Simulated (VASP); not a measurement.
Runs of VASP 6.6.1 on TiNi. The structure is monoclinic, space group P2_1/m (No. 11). Conventional cell: a = 2.884 Å, b = 4.106 Å, c = 4.667 Å, α = 90.00°, β = 97.94°, γ = 90.00°. Around Ti (site symmetry m) lie 7 Ni at 2.51 to 2.62 Å and 2 Ti at 2.88 Å. Around Ni (site symmetry m) lie 7 Ti at 2.51 to 2.62 Å and 4 Ni at 2.61 to 2.88 Å. 

```csv
level,potentials or basis,k mesh,cutoff (eV),mesh quality,gap on the mesh (eV),pressure (GPa),moment (μB),largest force (eV/Å)
LDA,"VASP PAW LDA potentials, release 64 (Ti_sv, Ni)",11 × 8 × 7,520,not flagged,none,(b),0.00,0.17
PBEsol,"VASP PAW PBE potentials, release 64 (Ti_sv, Ni)",11 × 8 × 7,300,not flagged,none,-,0.00,0.14
PBEsol,"VASP PAW PBE potentials, release 64 (Ti_sv, Ni)",4 × 3 × 3,520,coarse,none,-5.9,0.00,(a)
PBEsol,"VASP PAW PBE potentials, release 64 (Ti_sv, Ni)",11 × 8 × 7,520,not flagged,none,-5.9,0.00,0.13
LDA,"VASP PAW LDA potentials, release 64 (Ti_sv, Ni)",4 × 3 × 3,300,coarse,none,-,0.00,0.22
```

Alike in all rows: task electric field gradients; spin collinear, ferromagnetic start; cell as given; smearing fermi-dirac 0.05 eV.

Estimate the missing entries.

(a) 0.15; (b) -11.2.

Caveats: some runs use coarse meshes; the PAW data sets were made with another functional, which shifts forces and pressure a little (some runs); the cutoff is under 1.25 times the usual one of these potentials, so pressure, stress and relaxed cells hold a basis-set (Pulay) error (some runs).

A gap of «none» marks a metal or a gap under the smearing width.

Timing: 5 timed runs behind this (inputs of 4 atoms) took 16 s to 9.3 min of wall time each (median 2.8 min), on one MPI rank of AMD EPYC 9R14 (Zen 4). Launch command: `mpirun -np 1 vasp_std > vasp.out`. The hosts were shared with other jobs.
